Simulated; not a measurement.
# PbS: the effect of functional

The system is PbS.

```
Pb S
1.0
     2.14046    1.23580    3.49734
    -2.14046    1.23580    3.49734
     0.00000   -2.47159    3.49734
Pb S
1 1
Cartesian
  0.0000 0.0000 10.2881
  0.0000 0.0000 4.9841
```

The cell is a database's computed one.

The cell isn't the ideal one: volume scaled by 1.04.

Alike in all runs:

| Property | Result |
| --- | --- |
| Program | unnamed code |
| Task | single point |
| Potentials or basis | all-electron LAPW, scalar-relativistic |
| Cutoff | 174 eV (chosen from the basis error) |
| Basis error allowed | 0.001 eV/atom |
| k mesh | 8 × 8 × 8 |
| Occupations | fermi-dirac, width 0.05 eV |
| Spin | no spin polarisation |

Q: One run gave: gap on the mesh 0.47 eV; pressure -3.8 GPa; largest force 0.01 eV/Å. Which functional did it use?
A. PBEsol
B. r2SCAN
C. LDA

A: A.

| functional | gap on the mesh (eV) | pressure (GPa) | largest force (eV/Å) |
| --- | --- | --- | --- |
| LDA | 0.44 | -5.4 | 0.02 |
| PBEsol | 0.47 | -3.8 | 0.01 |
| r2SCAN | 0.84 | -2.1 | 0.01 |

Caveats: spin-orbit coupling is left out, which as a rule narrows the gap of such compounds by several tenths of an eV.

A k mesh can miss the band edges.

Runs at the PBE level aren't shown here.

Wall times with 2 atoms in the input: LDA single point, 14 s; PBEsol single point, 15 s; r2SCAN single point, 19 s. They ran on one thread of Intel Xeon Platinum 8488C (Sapphire Rapids). Each time covers all that its run computed. The hosts were shared, and the program was a development build.
